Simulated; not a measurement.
A crystal relaxed with r2SCAN+rVV10 has space group R-3m:H (No. 166) and a = 3.565 Å, c = 27.677 Å.

```tsv
atom	site	x	y	z
Hf	6c	0.0000	0.0000	0.8804
N	6c	0.0000	0.0000	0.8024
Xx	6c	0.6667	0.3333	0.9455
```

r2SCAN gives an indirect gap of 2.49 eV, from Γ to k = (-0.023, 0.305, -0.354); the least direct gap is 2.89 eV at k = (-0.023, 0.305, -0.354). With LDA the valence top lies at Γ and the conduction bottom at k = (-0.023, 0.305, -0.354), 2.08 eV higher; the smallest vertical gap, at k = (-0.023, 0.305, -0.354), is 2.43 eV. Meshes: r2SCAN 8×8×8, LDA 8×8×8.

Problem. Which element is Xx?
A. H
B. Br
C. Cl
D. I

Solution. C. Xx is Cl: HfNCl (R-3m) from a database of computed structures. Around Hf lie 4 N at 2.11–2.16 Å and 3 Cl at 2.74 Å; around N lie 4 Hf at 2.11–2.16 Å; around Cl lie 3 Hf at 2.74 Å.

No spin polarisation and no zero-point or thermal motion.

No spin-orbit coupling is included; it can move band edges with weight on the heavy atoms by tenths of an eV.

Where an edge lies off the special points, it is a point of the mesh or the k point where a search put PBE's edge or least direct gap, reused for the other functionals, whose own edges may lie a little apart.

Coordinates of k points refer to the reciprocal vectors of the primitive cell of the runs.

Cost: 5 timed runs behind this (inputs of 6 atoms) took 8.7 s to 2.1 min of wall time each (median 25 s), on 4 threads of Arm Neoverse N1. For example: LDA single point, 8.7 s; PBE band structure, 11 s; r2SCAN single point, 25 s; r2SCAN+rVV10 relaxation, 2.1 min. Each time covers all that its run computed. The hosts were shared with other jobs. The program was a development build.
